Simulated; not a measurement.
Computed with an electronic-structure code (plane waves, PAW, 420 eV cutoff): PBEsol, scalar-relativistic, no spin polarisation, 12×12×12 k-mesh, Gaussian smearing of 0.05 eV. The datasets are the program's generated set soft_2.

A compound XP has these computed properties.

* Space group: I4mm (No. 107)
* Conventional cell: a = 3.526 Å, b = 3.526 Å, c = 5.612 Å, α = 90.00°, β = 90.00°, γ = 90.00°
* Volume: 17.44 Å³/atom
* Band gap: zero (metallic)
* Density of states at the Fermi level: 0.21 states/(eV·atom)
* Formation energy from the elements (0 K, uncorrected): -0.02 eV/atom
* Bulk modulus (Birch–Murnaghan): 81 GPa

Sites: X on 2a, P on 2a.

Task: Which element is X?
A. Zn
B. As
C. Ge
D. Se

Result: C. X is Ge, so the compound is GeP.

The chain of runs began from a cell as deposited in COD, expanded in volume.

The cell is a metal with an odd number of electrons, and spin polarisation wasn't tried.

Wall times with 2 atoms in the input, where recorded: PBEsol single point, 16 s; PBEsol fixed-volume relaxation (4 runs), 15 to 18 s each. They ran on 4 threads (processor not recorded). The times give a sense of scale, and aren't a controlled comparison. The program was a development build.
